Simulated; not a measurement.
What does this script print? It uses an electronic-structure code, Python API.

The script, `convert_lacenipt.py`:
```python
"""Chain to YAML and back, for LaCeNiPt."""

from pathlib import Path

import dft as az

config = {
    "k_length": 22,
    "functional": "lda",
    "extra_bands": 4,
    "smearing": "tetrahedron",
}


def main() -> None:
    lacenipt = (
        az.Lattice.from_parameters(4.402423, 3.829612, 11.174566, alpha=90, beta=90, gamma=90)
        .space_group(38, hermann_mauguin="Amm2")
        .atom("La", [0.5, 0.5, 0.361433])
        .atom("Ce", [0.0, 0.0, 0.128428])
        .atom("Ni", [0.0, 0.0, 0.421981])
        .atom("Pt", [0.5, 0.5, 0.088159])
        .primitive()
        .moments(Ce=1.3, Ni=2.0)
    )

    calc = (
        lacenipt.calculation()
        .mixing("broyden", preconditioner="kerker")
        .kpoints(length=config["k_length"])
        .functional(config["functional"])
        .basis(20 * az.Ha, xc_grid=1)
        .spin("collinear")
        .initial_density(normalization="cell")
        .scf(extra_bands=config["extra_bands"])
        .occupations(config["smearing"])
        .elastic("clamped_ion")
    )
    Path("written.yaml").write_text(calc.to_yaml())
    back = az.Calculation.from_yaml("written.yaml")
    print(back.to_python())
    print("same input:", back.to_yaml() == calc.to_yaml())


if __name__ == "__main__":
    main()
```

```console
$ python convert_lacenipt.py
(
    az.Lattice.from_parameters(4.402423, 3.829612, 11.174566, alpha=90.0, beta=90.0, gamma=90.0)
    .space_group(38, hermann_mauguin="Amm2")
    .atom("La", (0.5, 0.5, 0.361433))
    .atom("Ce", (0.0, 0.0, 0.128428))
    .atom("Ni", (0.0, 0.0, 0.421981))
    .atom("Pt", (0.5, 0.5, 0.088159))
    .primitive()
    .moments({"Ce": 1.3, "Ni": 2.0})
    .calculation()
    .basis(cutoff=544.22772491976, xc_grid=1)
    .kpoints(5, 6, 6)
    .functional("lda")
    .spin("collinear")
    .scf(extra_bands=4)
    .mixing(algorithm="broyden", preconditioner="kerker")
    .occupations(method="tetrahedron")
    .initial_density(normalization="cell")
    .elastic(mode="clamped_ion")
)

same input: True
```

It writes `written.yaml`:
```yaml
crystal:
  lattice:
    a: 4.402423
    b: 3.829612
    c: 11.174566
    alpha: 90.0
    beta: 90.0
    gamma: 90.0
  space_group: 38
  setting:
    hermann_mauguin: Amm2
  atoms:
    - { symbol: La, position: [0.5, 0.5, 0.361433] }
    - { symbol: Ce, position: [0.0, 0.0, 0.128428] }
    - { symbol: Ni, position: [0.0, 0.0, 0.421981] }
    - { symbol: Pt, position: [0.5, 0.5, 0.088159] }
  reduce_to_primitive: true
basis:
  ecutwfc: 544.22772491976
  xc_grid: 1
kpoints:
  mp_grid:
    grid: [5, 6, 6]
hamiltonian:
  xc: lda
magnetization:
  spin_polarized: true
  per_species:
    Ce: 1.3
    Ni: 2.0
scf:
  n_extra_bands: 4
  mixing:
    algorithm: broyden
    preconditioner: kerker
  occupations:
    method: tetrahedron
  initial_density:
    normalization: cell
elastic:
  mode: clamped_ion
```

The input is only written out: it wasn't run, and its settings aren't tested. The structure comes from a database and needn't be a stable phase.

Run time: the run behind this (4 atoms in its input) needed 0.4 s of wall time on one thread of AMD EPYC 7R13 (Zen 3). The host was shared, so the time is rough. The program was a development build.
